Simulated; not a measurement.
**NbTe: convergence with xc grid**

Input of the first run (xc grid 1); the others differ in this setting and in those tied to it:

input.yaml

```yaml
crystal:
  lattice:
    - [3.7029743866, 0.0, 0.0]
    - [-1.8514871933, 3.2068698884, 0.0]
    - [0.0, 0.0, 3.694211]
  atoms:
    - { symbol: Te, position: [0.665362, 0.329518, -0.005636] }
    - { symbol: Nb, position: [0.000673, -0.002715, 0.506854] }
hamiltonian:
  xc: pbe
  pseudopotentials: { kind: paw }
kpoints:
  mp_grid: { grid: [6, 6, 5] }
scf:
  occupations: { method: gaussian, width: 0.05 }
output:
  forces: true
  stress: true
  eigenvalues: true
basis:
  xc_grid: 1
```

Potentials or basis: built-in PAW.

Launch:

```bash
$ dft run input.yaml --threads 2 --pin off --max-ram 5632MiB --backend cpu --events-out ev --progress --plain --runs-dir out
```

The cell isn't the ideal one: atoms moved at random, drawn with an rms of 0.05 Å.

The cell comes from a database or a generator and needn't be the stable form of this composition.

Hardware: 2 threads of Arm Neoverse V2, with other jobs on the host.

| xc grid | energy less the tightest run, at zero smearing (meV/atom) | SCF cycles | CPU time (s) | peak memory (GiB) |
| --- | --- | --- | --- | --- |
| 1 | 0.00 | 6 | 6.1 | 0.36 |
| 2 | 0.00 | 6 | 5.9 | 0.37 |
| 3 | 0.00 | 6 | 6.1 | 0.38 |
| 4 | 0.00 | 6 | 6.2 | 0.41 |
| 5 | 0.00 | 6 | 6.6 | 0.45 |

Against the tightest run, the energy stays within 1 meV/atom from 1 on. The tightest run that finished is the yardstick and may itself not be fully converged.

The run has no spin-orbit coupling, so splittings on Te are missing.
